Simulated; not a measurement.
A plane-wave DFT run (scalar-relativistic PAW potentials unless the input names others): input and command.

```yaml
crystal:
  lattice:
    - [3.0950015876, 2.9e-09, 0.0]
    - [-1.5475007963, 2.6803499982, 0.0]
    - [0.0, 0.0, 15.1865709614]
  atoms:
    - { symbol: Si, position: [0.3333333333, 0.6666666667, 0.8329927009] }
    - { symbol: Si, position: [0.6666666667, 0.3333333333, 0.3329927009] }
    - { symbol: Si, position: [0.6666666667, 0.3333333333, 0.66650124] }
    - { symbol: Si, position: [0.3333333333, 0.6666666667, 0.16650124] }
    - { symbol: Si, position: [0.0, 0.0, 0.4997230254] }
    - { symbol: Si, position: [0.0, 0.0, 0.9997230254] }
    - { symbol: C, position: [0.0, 0.0, 0.8743713551] }
    - { symbol: C, position: [0.0, 0.0, 0.3743713551] }
    - { symbol: C, position: [0.3333333333, 0.6666666667, 0.707999194] }
    - { symbol: C, position: [0.6666666667, 0.3333333333, 0.207999194] }
    - { symbol: C, position: [0.6666666667, 0.3333333333, 0.5415134846] }
    - { symbol: C, position: [0.3333333333, 0.6666666667, 0.0415134846] }
basis:
  ecutwfc: 420
kpoints:
  mp_grid: { grid: [12, 11, 3] }
hamiltonian:
  xc: pbe
scf:
  occupations: { method: gaussian, width: 0.02 }
  max_iter: 75
output:
  forces: true
  eigenvalues: true
  stress: true
```

```bash
dft run input.yaml --threads 8 --pin off --max-ram 20480MiB --backend cpu --events-out ev --progress --plain --runs-dir out
```

Abridged log:
```
Warning: crystal.symmetry: narrowed to the stabiliser of the k-point mesh — unitary ops 12 → 2; excluded 10 operations that carry a point of the 12×11×3 mesh (shift [0, 0, 0]) off the mesh (the run samples exactly the mesh kpoints.mp_grid names, as under crystal.symmetry.detect: false, and its converged state has the mesh's symmetry, not the crystal's; ε∞, the Born charges and the force constants of a linear response (`dielectric:` by the response, `phonons.method: dfpt`) are averaged over those of the crystal's operations that the state keeps within a tolerance, where `mesh_tensors`, `unavera ...
Basis set: ecut = 420 eV, 2451 PW (Γ), exchange–correlation on 48×48×216 points (8 copies of the dense FFT grid, shifted against one another)
Bands: 36, of which v1, the nominal top of the filled ones, is band 24 counted from 1 (23 counted from 0)
Symmetry: 2 space group operations
k-points: 134 of 396 (time reversal used)
SCF iter   1: F=—  HF=-5322.969887 eV  |F-HF|=—  |Δ(HF+E_count)|=         —  Δρ=2.75e-3  dr2=1.03e-2  ethr=1.77e-3  ⟨swp⟩=6.8  Hψ=24856  notcnv=0  defer=79
SCF iter   2: F=—  HF=-5322.969261 eV  |F-HF|=—  |Δ(HF+E_count)|=   6.25e-4  Δρ=7.26e-4  dr2=3.12e-4  ethr=2.14e-5  ⟨swp⟩=2.3  Hψ=9421  notcnv=0  defer=920
SCF iter   3: F=—  HF=-5322.969576 eV  |F-HF|=—  |Δ(HF+E_count)|=   3.14e-4  Δρ=2.93e-4  dr2=4.46e-5  ethr=6.51e-7  ⟨swp⟩=2.4  Hψ=7322  notcnv=0  defer=389
automatic band count: iteration 3 solves 32 bands in place of 36: the levels show a gap, and the empty bands left out lie too high to hold charge; the band table lists the bands solved (type scf.n_extra_bands for more)
SCF iter   4: F=—  HF=-5322.969670 eV  |F-HF|=—  |Δ(HF+E_count)|=   9.47e-5  Δρ=4.28e-5  dr2=5.56e-6  ethr=9.29e-8  ⟨swp⟩=2.0  Hψ=7087  notcnv=0  defer=389
SCF iter   5: F=—  HF=-5322.969670 eV  |F-HF|=—  |Δ(HF+E_count)|=   7.06e-8  Δρ=1.43e-5  dr2=1.75e-7  ethr=1.16e-8  ⟨swp⟩=2.0  Hψ=6188  notcnv=0  defer=389
SCF iter   6: F=-5322.969671 eV  HF=-5322.969671 eV  |F-HF|=5.97e-9  |Δ(HF+E_count)|=   2.81e-7  Δρ=3.03e-6  dr2=8.55e-9  ethr=2.08e-10  ⟨swp⟩=8.6  Hψ=19125  notcnv=0
SCF 1 converged in 6 iterations: F = -5322.969671 eV  dr2 = 8.55e-9
SCF converged after 6 iterations
Free energy (F): -5322.969671 eV
Harris-Foulkes:  -5322.969671 eV  (|F-HF|=5.97e-9)
Internal energy: -5322.969671 eV  (E = F + TS)
E sigma→0 (E₀):  -5322.969671 eV
Fermi energy:    10.356398 eV
--- Forces (eV/Å), atoms counted from 1 ---
  atom   1  Si    -0.00002069    -0.00000178     0.00009111
  atom   2  Si     0.00002069     0.00000178     0.00009111
  atom   3  Si    -0.00001910     0.00000007     0.00008415
  atom   4  Si     0.00001910    -0.00000007     0.00008415
  atom   5  Si    -0.00001720     0.00000170     0.00008744
  atom   6  Si     0.00001720    -0.00000170     0.00008744
  atom   7  C      0.00003453     0.00000875    -0.00004026
  atom   8  C     -0.00003453    -0.00000875    -0.00004026
  atom   9  C      0.00001890     0.00000079    -0.00011509
  atom  10  C     -0.00001890    -0.00000079    -0.00011509
  atom  11  C      0.00001459    -0.00000250    -0.00012568
  atom  12  C     -0.00001459     0.00000250    -0.00012568
--- Stress (GPa, compression-positive) ---
        0.000658      -0.001007       0.000000
       -0.001007       0.001263       0.000000
        0.000000       0.000000       0.001979
  P = ⅓ Tr σ = 0.0013 GPa (0.013 kbar)
```

One setting here is unusual or wrong in general: a mesh that breaks the symmetry (kpoints.mp_grid.grid: [12, 12, 2] → [12, 11, 3]). For this cell it did little harm to the result: the run converged in 6 SCF iterations with an energy at zero smearing 0.01 meV/atom below the reference's, pressure 0.00 GPa, largest force 0.000 eV/Å, gap on the mesh 2.03 eV. The program drops the symmetry operations that the mesh breaks, which leaves more k-points to solve, 134 here. A reference run on usual settings, whose relaxation ended at this geometry, converged, and the end of its own relaxation has pressure 0.00 GPa, largest force 0.000 eV/Å, gap on the mesh 2.03 eV.

Time: 10 s on 8 threads of Intel(R) Xeon(R) Processor @ 2.50GHz (Skylake/Cascade Lake), with other jobs on the host, peak memory 0.82 GiB.